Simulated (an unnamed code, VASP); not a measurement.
# Cross-check of GaAs between VASP and the unnamed code, part 3 of 4

Wanted: the spread between two codes on one cell, functional and k mesh. The cell is taken from a series of runs on this material, whose earlier steps may have relaxed, scaled, displaced or heated it; both programs get it as it stands.

VASP 6.6.1 and the unnamed code.

So far. Step 3 (VASP: single point, r2SCAN, spin-orbit coupling, pair 1): The run ends at a pressure of 2.56 GPa, with forces up to 4.1e-4 eV/Å.

## (5) the unnamed code: single point, r2SCAN, spin-orbit coupling, pair 2

Level of this step: the unnamed code beside VASP: Kohn-Sham DFT, plane waves, r2SCAN, spin-orbit coupling (unnamed code).

A single point takes one fixed geometry, so differences don't come from the geometry; what else differs is listed under the comparison. The cell compared in this pair holds 44.38 Å³, against 44.03 Å³ for the pair before.

The cell is taken from a series of runs on this material, whose earlier steps may have relaxed, scaled, displaced or heated it; both programs get it as it stands.

input.yaml reads:

```yaml
crystal:
  lattice:
    - [0.040681579, 2.8306706938, 2.8306706938]
    - [2.8306706938, 0.040681579, 2.8306706938]
    - [2.8306706938, 2.8306706938, 0.040681579]
  atoms:
    - { symbol: Ga, position: [-0.0009585882, -0.0009585882, -0.0009585882] }
    - { symbol: As, position: [0.7509585882, 0.7509585882, 0.7509585882] }
kpoints:
  mp_grid: { grid: [6, 6, 6] }
hamiltonian:
  xc: r2scan
  pseudopotentials: { kind: paw_fr, paw: { folder: soft_1 } }
scf:
  occupations: { method: gaussian, width: 0.01 }
  n_extra_bands: 16
output:
  eigenvalues: true
  eigenstates:
    kpoints:
      - [0.0, 0.0, 0.0]
      - [5.1797e-05, 0.003604122, 0.003604122]
      - [0.003604122, 5.1797e-05, 0.003604122]
      - [0.003604122, 0.003604122, 5.1797e-05]
      - [0.002585125, 0.002585125, 0.005096998]
      - [-0.002511873, 0.002511873, 0.0]
      - [0.002585125, 0.005096998, 0.002585125]
      - [-0.002511873, 0.0, 0.002511873]
      - [0.005096998, 0.002585125, 0.002585125]
      - [0.0, -0.002511873, 0.002511873]
      - [0.004191587, 0.004191587, 0.004191587]
      - [2.9905e-05, 2.9905e-05, 0.004131776]
      - [2.9905e-05, 0.004131776, 2.9905e-05]
      - [0.004131776, 2.9905e-05, 2.9905e-05]
      - [-5.1797e-05, -0.003604122, -0.003604122]
      - [-0.003604122, -5.1797e-05, -0.003604122]
      - [-0.003604122, -0.003604122, -5.1797e-05]
      - [-0.002585125, -0.002585125, -0.005096998]
      - [0.002511873, -0.002511873, 0.0]
      - [-0.002585125, -0.005096998, -0.002585125]
      - [0.002511873, 0.0, -0.002511873]
      - [-0.005096998, -0.002585125, -0.002585125]
      - [0.0, 0.002511873, -0.002511873]
      - [-0.004191587, -0.004191587, -0.004191587]
      - [-2.9905e-05, -2.9905e-05, -0.004131776]
      - [-2.9905e-05, -0.004131776, -2.9905e-05]
      - [-0.004131776, -2.9905e-05, -2.9905e-05]
      - [0.00019424, 0.013515457, 0.013515457]
      - [0.013515457, 0.00019424, 0.013515457]
      - [0.013515457, 0.013515457, 0.00019424]
      - [0.00969422, 0.00969422, 0.019113743]
      - [-0.009419523, 0.009419523, 0.0]
      - [0.00969422, 0.019113743, 0.00969422]
      - [-0.009419523, 0.0, 0.009419523]
      - [0.019113743, 0.00969422, 0.00969422]
      - [0.0, -0.009419523, 0.009419523]
      - [0.01571845, 0.01571845, 0.01571845]
      - [0.000112145, 0.000112145, 0.015494161]
      - [0.000112145, 0.015494161, 0.000112145]
      - [0.015494161, 0.000112145, 0.000112145]
      - [-0.00019424, -0.013515457, -0.013515457]
      - [-0.013515457, -0.00019424, -0.013515457]
      - [-0.013515457, -0.013515457, -0.00019424]
      - [-0.00969422, -0.00969422, -0.019113743]
      - [0.009419523, -0.009419523, 0.0]
      - [-0.00969422, -0.019113743, -0.00969422]
      - [0.009419523, 0.0, -0.009419523]
      - [-0.019113743, -0.00969422, -0.00969422]
      - [0.0, 0.009419523, -0.009419523]
      - [-0.01571845, -0.01571845, -0.01571845]
      - [-0.000112145, -0.000112145, -0.015494161]
      - [-0.000112145, -0.015494161, -0.000112145]
      - [-0.015494161, -0.000112145, -0.000112145]
      - [0.0, 0.5, 0.0]
      - [5.1797e-05, 0.503604122, 0.003604122]
      - [0.003604122, 0.500051797, 0.003604122]
      - [0.003604122, 0.503604122, 5.1797e-05]
      - [0.002585125, 0.502585125, 0.005096998]
      - [-0.002511873, 0.502511873, 0.0]
      - [0.002585125, 0.505096998, 0.002585125]
      - [-0.002511873, 0.5, 0.002511873]
      - [0.005096998, 0.502585125, 0.002585125]
      - [0.0, 0.497488127, 0.002511873]
      - [0.004191587, 0.504191587, 0.004191587]
      - [2.9905e-05, 0.500029905, 0.004131776]
      - [2.9905e-05, 0.504131776, 2.9905e-05]
      - [0.004131776, 0.500029905, 2.9905e-05]
      - [-5.1797e-05, 0.496395878, -0.003604122]
      - [-0.003604122, 0.499948203, -0.003604122]
      - [-0.003604122, 0.496395878, -5.1797e-05]
      - [-0.002585125, 0.497414875, -0.005096998]
      - [0.002511873, 0.497488127, 0.0]
      - [-0.002585125, 0.494903002, -0.002585125]
      - [0.002511873, 0.5, -0.002511873]
      - [-0.005096998, 0.497414875, -0.002585125]
      - [0.0, 0.502511873, -0.002511873]
      - [-0.004191587, 0.495808413, -0.004191587]
      - [-2.9905e-05, 0.499970095, -0.004131776]
      - [-2.9905e-05, 0.495868224, -2.9905e-05]
      - [-0.004131776, 0.499970095, -2.9905e-05]
      - [0.00019424, 0.513515457, 0.013515457]
      - [0.013515457, 0.50019424, 0.013515457]
      - [0.013515457, 0.513515457, 0.00019424]
      - [0.00969422, 0.50969422, 0.019113743]
      - [-0.009419523, 0.509419523, 0.0]
      - [0.00969422, 0.519113743, 0.00969422]
      - [-0.009419523, 0.5, 0.009419523]
      - [0.019113743, 0.50969422, 0.00969422]
      - [0.0, 0.490580477, 0.009419523]
      - [0.01571845, 0.51571845, 0.01571845]
      - [0.000112145, 0.500112145, 0.015494161]
      - [0.000112145, 0.515494161, 0.000112145]
      - [0.015494161, 0.500112145, 0.000112145]
      - [-0.00019424, 0.486484543, -0.013515457]
      - [-0.013515457, 0.49980576, -0.013515457]
      - [-0.013515457, 0.486484543, -0.00019424]
      - [-0.00969422, 0.49030578, -0.019113743]
      - [0.009419523, 0.490580477, 0.0]
      - [-0.00969422, 0.480886257, -0.00969422]
      - [0.009419523, 0.5, -0.009419523]
      - [-0.019113743, 0.49030578, -0.00969422]
      - [0.0, 0.509419523, -0.009419523]
      - [-0.01571845, 0.48428155, -0.01571845]
      - [-0.000112145, 0.499887855, -0.015494161]
      - [-0.000112145, 0.484505839, -0.000112145]
      - [-0.015494161, 0.499887855, -0.000112145]
      - [0.5, 0.5, 0.5]
      - [0.500051797, 0.503604122, 0.503604122]
      - [0.503604122, 0.500051797, 0.503604122]
      - [0.503604122, 0.503604122, 0.500051797]
      - [0.502585125, 0.502585125, 0.505096998]
      - [0.497488127, 0.502511873, 0.5]
      - [0.502585125, 0.505096998, 0.502585125]
      - [0.497488127, 0.5, 0.502511873]
      - [0.505096998, 0.502585125, 0.502585125]
      - [0.5, 0.497488127, 0.502511873]
      - [0.504191587, 0.504191587, 0.504191587]
      - [0.500029905, 0.500029905, 0.504131776]
      - [0.500029905, 0.504131776, 0.500029905]
      - [0.504131776, 0.500029905, 0.500029905]
      - [0.499948203, 0.496395878, 0.496395878]
      - [0.496395878, 0.499948203, 0.496395878]
      - [0.496395878, 0.496395878, 0.499948203]
      - [0.497414875, 0.497414875, 0.494903002]
      - [0.502511873, 0.497488127, 0.5]
      - [0.497414875, 0.494903002, 0.497414875]
      - [0.502511873, 0.5, 0.497488127]
      - [0.494903002, 0.497414875, 0.497414875]
      - [0.5, 0.502511873, 0.497488127]
      - [0.495808413, 0.495808413, 0.495808413]
      - [0.499970095, 0.499970095, 0.495868224]
      - [0.499970095, 0.495868224, 0.499970095]
      - [0.495868224, 0.499970095, 0.499970095]
      - [0.50019424, 0.513515457, 0.513515457]
      - [0.513515457, 0.50019424, 0.513515457]
      - [0.513515457, 0.513515457, 0.50019424]
      - [0.50969422, 0.50969422, 0.519113743]
      - [0.490580477, 0.509419523, 0.5]
      - [0.50969422, 0.519113743, 0.50969422]
      - [0.490580477, 0.5, 0.509419523]
      - [0.519113743, 0.50969422, 0.50969422]
      - [0.5, 0.490580477, 0.509419523]
      - [0.51571845, 0.51571845, 0.51571845]
      - [0.500112145, 0.500112145, 0.515494161]
      - [0.500112145, 0.515494161, 0.500112145]
      - [0.515494161, 0.500112145, 0.500112145]
      - [0.49980576, 0.486484543, 0.486484543]
      - [0.486484543, 0.49980576, 0.486484543]
      - [0.486484543, 0.486484543, 0.49980576]
      - [0.49030578, 0.49030578, 0.480886257]
      - [0.509419523, 0.490580477, 0.5]
      - [0.49030578, 0.480886257, 0.49030578]
      - [0.509419523, 0.5, 0.490580477]
      - [0.480886257, 0.49030578, 0.49030578]
      - [0.5, 0.509419523, 0.490580477]
      - [0.48428155, 0.48428155, 0.48428155]
      - [0.499887855, 0.499887855, 0.484505839]
      - [0.499887855, 0.484505839, 0.499887855]
      - [0.484505839, 0.499887855, 0.499887855]
      - [0.0, 0.0, 0.0]
      - [5.1797e-05, 0.003604122, 0.003604122]
      - [0.003604122, 5.1797e-05, 0.003604122]
      - [0.003604122, 0.003604122, 5.1797e-05]
      - [0.002585125, 0.002585125, 0.005096998]
      - [-0.002511873, 0.002511873, 0.0]
      - [0.002585125, 0.005096998, 0.002585125]
      - [-0.002511873, 0.0, 0.002511873]
      - [0.005096998, 0.002585125, 0.002585125]
      - [0.0, -0.002511873, 0.002511873]
      - [0.004191587, 0.004191587, 0.004191587]
      - [2.9905e-05, 2.9905e-05, 0.004131776]
      - [2.9905e-05, 0.004131776, 2.9905e-05]
      - [0.004131776, 2.9905e-05, 2.9905e-05]
      - [-5.1797e-05, -0.003604122, -0.003604122]
      - [-0.003604122, -5.1797e-05, -0.003604122]
      - [-0.003604122, -0.003604122, -5.1797e-05]
      - [-0.002585125, -0.002585125, -0.005096998]
      - [0.002511873, -0.002511873, 0.0]
      - [-0.002585125, -0.005096998, -0.002585125]
      - [0.002511873, 0.0, -0.002511873]
      - [-0.005096998, -0.002585125, -0.002585125]
      - [0.0, 0.002511873, -0.002511873]
      - [-0.004191587, -0.004191587, -0.004191587]
      - [-2.9905e-05, -2.9905e-05, -0.004131776]
      - [-2.9905e-05, -0.004131776, -2.9905e-05]
      - [-0.004131776, -2.9905e-05, -2.9905e-05]
      - [0.00019424, 0.013515457, 0.013515457]
      - [0.013515457, 0.00019424, 0.013515457]
      - [0.013515457, 0.013515457, 0.00019424]
      - [0.00969422, 0.00969422, 0.019113743]
      - [-0.009419523, 0.009419523, 0.0]
      - [0.00969422, 0.019113743, 0.00969422]
      - [-0.009419523, 0.0, 0.009419523]
      - [0.019113743, 0.00969422, 0.00969422]
      - [0.0, -0.009419523, 0.009419523]
      - [0.01571845, 0.01571845, 0.01571845]
      - [0.000112145, 0.000112145, 0.015494161]
      - [0.000112145, 0.015494161, 0.000112145]
      - [0.015494161, 0.000112145, 0.000112145]
      - [-0.00019424, -0.013515457, -0.013515457]
      - [-0.013515457, -0.00019424, -0.013515457]
      - [-0.013515457, -0.013515457, -0.00019424]
      - [-0.00969422, -0.00969422, -0.019113743]
      - [0.009419523, -0.009419523, 0.0]
      - [-0.00969422, -0.019113743, -0.00969422]
      - [0.009419523, 0.0, -0.009419523]
      - [-0.019113743, -0.00969422, -0.00969422]
      - [0.0, 0.009419523, -0.009419523]
      - [-0.01571845, -0.01571845, -0.01571845]
      - [-0.000112145, -0.000112145, -0.015494161]
      - [-0.000112145, -0.015494161, -0.000112145]
      - [-0.015494161, -0.000112145, -0.000112145]
magnetization:
  noncollinear: true
  spin_orbit: true
checkpoint:
  read: start.run
  write: ck
  compress: false
  write_wavefunctions: false
  write_every: 100000
```

Run with:

```
> dft run input.yaml --threads 4 --pin off --max-ram 9216MiB --backend cpu --events-out ev --progress --plain --runs-dir out
```

Numbers of over 12 decimals in the logs are rounded to 6 here.

Log:

```text
[...]
Crystal: 2 atoms, lattice volume = 44.385 Å³
Basis set: ecut = 500 eV, 1123 PW (Γ), exchange–correlation on 120×120×120 points (64 copies of the dense FFT grid, shifted against one another)
Bands: 44, of which v1, the nominal top of the filled ones, is band 28 counted from 1 (27 counted from 0)
Symmetry: 6 space group operations + 6 with time reversal
[...]
k-point 0: bands = [... 24 lower, 7.9920, 7.9920, 8.0925, 8.0925, 9.0677, 9.0677, 11.8019, 11.8019, ... 12 higher]
  k-point 1: bands = [... 24 lower, 7.3605, 7.3692, 7.6166, 7.6184, 9.9687, 9.9714, 12.4178, 12.4264, ... 12 higher]
  k-point 2: bands = [... 24 lower, 6.7858, 6.7885, 7.0172, 7.0195, 9.5044, 9.5059, 12.8962, 12.8972, ... 12 higher]
  k-point 31: bands = [... 24 lower, 6.7171, 6.7171, 6.9223, 6.9223, 9.5813, 9.5813, 12.9912, 12.9912, ... 12 higher]
[key lines of the parts left out:]
SCF converged after 3 iterations
Magnetization: |M| = 0.0000 μB,  M = (+0.0000, +0.0000, +0.0000) μB
Free energy (F): -8650.264159 eV
Fermi energy:    8.580088 eV
```

Run time: 71 s. Hardware: 4 threads of Intel Xeon at 2.50GHz (Skylake/Cascade Lake), shared host; peak memory 0.92 GiB.

## (6) VASP: single point, r2SCAN, spin-orbit coupling, pair 2

The same cell, functional, mesh and smearing now go to VASP, with its own data sets.

INCAR reads:

```
SYSTEM = GaAs
PREC = Accurate
ENCUT = 440
EDIFF = 1E-06
NELM = 200
ISMEAR = 0
SIGMA = 0.01
LREAL = .FALSE.
ALGO = Normal
METAGGA = R2SCAN
LASPH = .TRUE.
LNONCOLLINEAR = .TRUE.
MAGMOM = 0 0 0 0 0 0
NBANDS = 30
GGA_COMPAT = .FALSE.
LSORBIT = .TRUE.
LORBIT = 11
LWAVE = .FALSE.
LCHARG = .FALSE.
ISIF = 2
EFERMI = MIDGAP
LMIXTAU = .TRUE.
KPAR = 2
```

POSCAR reads:

```
GaAs
1.0
    0.0406815790      2.8306706938      2.8306706938
    2.8306706938      0.0406815790      2.8306706938
    2.8306706938      2.8306706938      0.0406815790
Ga As
1 1
Direct
    0.9990414118      0.9990414118      0.9990414118
    0.7509585882      0.7509585882      0.7509585882
```

KPOINTS reads:

```
Automatic mesh
0
Gamma
6 6 6
0 0 0
```

Potentials, in the order of the species: Ga_d and As (PBE family, release 64).

Run with:

```
> mpirun -np 2 vasp_ncl
```

Log:

```text
[banner, memory and clock lines left out]
running    2 mpi-ranks, on    1 nodes
[...]
[... a notice as in an earlier step ...]

 LDA part: xc-table for (None), standard interpolation
 POSCAR, INCAR and KPOINTS ok, starting setup
[...]
entering main loop
       N       E                     dE             d eps       ncg     rms          rms(c)
DAV:   1     0.104490901284E+03    0.10449E+03   -0.78214E+03  3684   0.158E+03
DAV:   2    -0.128177166969E+02   -0.11731E+03   -0.11099E+03  3510   0.412E+02
DAV:   3    -0.286124803659E+02   -0.15795E+02   -0.15598E+02  3948   0.111E+02
DAV:   4    -0.291073927965E+02   -0.49491E+00   -0.49395E+00  4020   0.217E+01
[...]
DAV:  15    -0.270391862508E+02   -0.57810E-04   -0.61106E-05  3556   0.892E-02    0.102E-02
DAV:  16    -0.270391953498E+02   -0.90990E-05   -0.38929E-06  4028   0.255E-02    0.482E-03
DAV:  17    -0.270391944790E+02    0.87083E-06   -0.11872E-06  3164   0.147E-02
   1 F= -.27039194E+02 E0= -.27039194E+02  d E =0.000000E+00  mag=     0.0000     0.0000     0.0000
```

Parts of OUTCAR (step 6):

```text
  Total        0.5247675      0.5247675      0.5247675     -0.2582077     -0.2582077     -0.2582077
  in kB       18.9427704     18.9427704     18.9427704     -9.3206396     -9.3206396     -9.3206396
  external PRESSURE =      18.9427704 kB  Pullay stress =       0.0000000 kB

 POSITION                                       TOTAL-FORCE (eV/Angst)
 -----------------------------------------------------------------------------------
      5.69656      5.69656      5.69656         0.000996      0.000996      0.000996
      4.28198      4.28198      4.28198        -0.000996     -0.000996     -0.000996
 -----------------------------------------------------------------------------------
    total drift:                                0.003631      0.003631      0.003631

  FREE ENERGIE OF THE ION-ELECTRON SYSTEM (eV)
  ---------------------------------------------------
  free  energy   TOTEN  =       -27.0391944790 eV

  energy  without entropy=      -27.0391944790  energy(sigma->0) =      -27.03919448

 magnetization (x)
# of ion       s       p       d       tot
------------------------------------------
    1        0.000  -0.000   0.000  -0.000
    2       -0.000   0.000   0.000  -0.000
--------------------------------------------------
tot         -0.000  -0.000   0.000  -0.000

 magnetization (y)
# of ion       s       p       d       tot
------------------------------------------
    1        0.000   0.000   0.000   0.000
    2       -0.000   0.000   0.000  -0.000
--------------------------------------------------
tot          0.000   0.000   0.000   0.000

 magnetization (z)
# of ion       s       p       d       tot
------------------------------------------
    1        0.000  -0.000   0.000  -0.000
    2       -0.000   0.000   0.000  -0.000
--------------------------------------------------
tot         -0.000  -0.000   0.000  -0.000

[... 1 part as in an earlier step ...]

[... 2 further parts left out ...]
[key lines of the parts left out:]
E-fermi :   4.5010
```

The run ends at a pressure of 1.89 GPa, with forces up to 0.0017 eV/Å.

## (7) Differences

What differs besides the data sets and the points named for the pairs above, as far as they apply: the data sets hold 28 valence electrons in the unnamed code (on its PAW fully relativistic soft_1 files) and 18 in VASP. Total energies have different zeros and are not compared.

Compared:

| quantity | unnamed code | VASP | difference |
| --- | --- | --- | --- |
| gap on the k mesh (eV) | 0.975 | 0.949 | +0.026 |

A gap on the mesh is an upper bound, since the band edges may lie between its points.

[end of part 3 of 4]

[Lines on the potential files, build, host, timing and source positions are cut from VASP's logs without a mark.]

[Logs are printed without paths, hosts, clocks, repeated set-up lines and the standing remarks that a program may print on its own settings, such as how far it seeks lower states.]

[Hosts, paths, dates, database ids (printed as entryN), source tags and the programs' standing remarks are cut or masked in the printed files.]

[VASP runs that did not converge can be left out without a line of their own.]
